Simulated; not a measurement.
**AlAs: response to strain**

Aim: deform AlAs (equal xy, yz and zx engineering shear strains of -2 %) and compute stress, forces and field gradients with LAPW, PAW and all-electron datasets made for the crystal.

Program: an electronic-structure code. Level of theory: DFT PBEsol, scalar-relativistic. These are calculated values, not measurements.

**1. The structure to begin with**

The structure is cubic, space group F-43m (No. 216). The conventional cell has a = 5.661 Å, b = 5.661 Å, c = 5.661 Å, α = 90.00°, β = 90.00°, γ = 90.00°. Al (site symmetry -43m) is surrounded by 4 As at 2.45 Å. Around As (site symmetry -43m) lie 4 Al at 2.45 Å.

As a file:

```cif
data_structure
_symmetry_space_group_name_H-M 'P 1'
_symmetry_Int_Tables_number 1
_cell_length_a 4.0028
_cell_length_b 4.0028
_cell_length_c 4.0028
_cell_angle_alpha 60.000
_cell_angle_beta 60.000
_cell_angle_gamma 60.000
_cell_volume 45.35
loop_
_atom_site_label
_atom_site_type_symbol
_atom_site_fract_x
_atom_site_fract_y
_atom_site_fract_z
_atom_site_occupancy
Al1 Al 0.00000 0.00000 0.00000 1
As1 As 0.75000 0.75000 0.75000 1
```

Atoms are numbered in the order of the input: Al1, As2.

**2. The deformed structure**

Space group F-43m before, R3m after.

**3. Full-potential LAPW**

File input.yaml:

```yaml
crystal:
  lattice:
    - [-0.056608, 2.802096, 2.802096]
    - [2.802096, -0.056608, 2.802096]
    - [2.802096, 2.802096, -0.056608]
  atoms:
    - { symbol: Al, position: [0.0, 0.0, 0.0] }
    - { symbol: As, position: [0.75, 0.75, 0.75] }
kpoints:
  mp_grid: { grid: [10, 10, 10] }
  band_path:
    path:
      - [0.0, 0.0, 0.0]
      - [0.5, 0.5, 0.5]
      - [0.2551801333, 0.5, 0.7448198667]
      - [-0.2551801333, 0.2551801333, 0.5]
      - [0.0, 0.0, 0.5]
      - [0.0, 0.0, 0.0]
      - [-0.3775900666, 0.0, 0.3775900666]
      - [0.0, 0.3775900666, 0.6224099334]
      - [0.0, 0.5, 0.5]
    npoints: 5
scf:
  occupations: { method: fermi_dirac, width: 0.05 }
hamiltonian:
  xc: pbesol
  pseudopotentials: { kind: all_electron, lapw: { basis_error: 0.0005 } }
output:
  forces: true
  stress: true
  eigenvalues: true
```

On the command line:

```sh
> dft run input.yaml --threads 1 --pin off --max-ram 3072MiB --backend cpu --events-out ev --progress --plain --runs-dir out
```

**4. PAW with frozen cores**

File input.yaml:

```yaml
crystal:
  lattice:
    - [-0.056608, 2.802096, 2.802096]
    - [2.802096, -0.056608, 2.802096]
    - [2.802096, 2.802096, -0.056608]
  atoms:
    - { symbol: Al, position: [0.0, 0.0, 0.0] }
    - { symbol: As, position: [0.75, 0.75, 0.75] }
kpoints:
  mp_grid: { grid: [10, 10, 10] }
scf:
  occupations: { method: fermi_dirac, width: 0.05 }
hamiltonian:
  xc: pbesol
  pseudopotentials: { kind: paw }
output:
  forces: true
  stress: true
  eigenvalues: true
  efg: { contact_densities: true }
```

**5. Datasets made for this crystal**

Edit input.yaml of step 4 so:

```diff
@@ -14,3 +14,3 @@
   xc: pbesol
-  pseudopotentials: { kind: paw }
+  pseudopotentials: { kind: all_electron, datasets: crystal }
 output:
```

(Steps that only read results are left out.)

**Question.** What will these runs give? Wanted: pressure; largest shear or deviatoric stress.

As calculated:

```
                                 quantity                                           value
                                 pressure  LAPW 0.64, PAW 0.66, crystal datasets 0.64 GPa
largest shear or deviatoric stress (LAPW)                                        1.61 GPa
```

The largest part of the stress beyond the pressure is 1.61 GPa in size; the atoms are carried along and not relaxed. No run of the undeformed cell stands beside it, so the pressure holds what the given cell had before the change. PAW: stress within 0.02 GPa of LAPW, forces within 1 meV/Å. Crystal datasets: stress within 0.01 GPa of LAPW, forces within 1 meV/Å.

Cost: 3 timed runs behind this (inputs of 2 atoms) took 7.6 to 52 s of wall time each, on one thread of Arm Neoverse V1. The hosts were shared with other jobs. The program was a development build.
